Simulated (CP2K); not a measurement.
**CoO in CP2K: the effect of pseudo set**

Crystal: CoO.

```
Co O
1.0
     3.01440    0.00000    0.00000
     1.50720    2.61054    0.00000
     1.50720    0.87018    2.46124
Co O
1 1
Direct
  0.00000 0.00000 0.00000
  0.50000 0.50000 0.50000
```

Alike in all runs:

| Property | Result |
| --- | --- |
| Program | CP2K 2026.2 |
| Task | band structure |
| Functional | PBE |
| Density cutoff | 8163 eV |
| k mesh | 11 × 11 × 11 |
| Occupations | fermi-dirac, width 0.05 eV |
| Spin | collinear spin, ferromagnetic start |
| Starting moments | [2.0, 0.0] μB |

```csv
pseudo set,pressure (GPa),moment (μB)
PBE,-1.1,2.99
PADE,?,?
BLYP,-1.5,2.99
SCAN,-0.6,2.99
PBE0,-0.8,2.96
```

**Question.** What does the run with pseudo set PADE give?

**Answer.** Pressure -2.5 GPa; moment 3.00 μB.

Caveats: the basis of atomic orbitals isn't converged, which shifts pressures, moduli and gaps; a cell with one magnetic atom can't hold antiferromagnetic order, which such compounds often take; the potentials were made for another functional, which shifts forces and pressure (some runs).

Run times: 5 timed runs behind this (PBE band structure; inputs of 2 atoms) took 98 s to 2.4 min of wall time each (median 2.3 min), on one thread of Arm Neoverse V2. Launch command: `OMP_NUM_THREADS=1 cp2k.psmp -i coo_bands.inp -o coo_bands.out`. The hosts were shared with other jobs, which can slow a run.
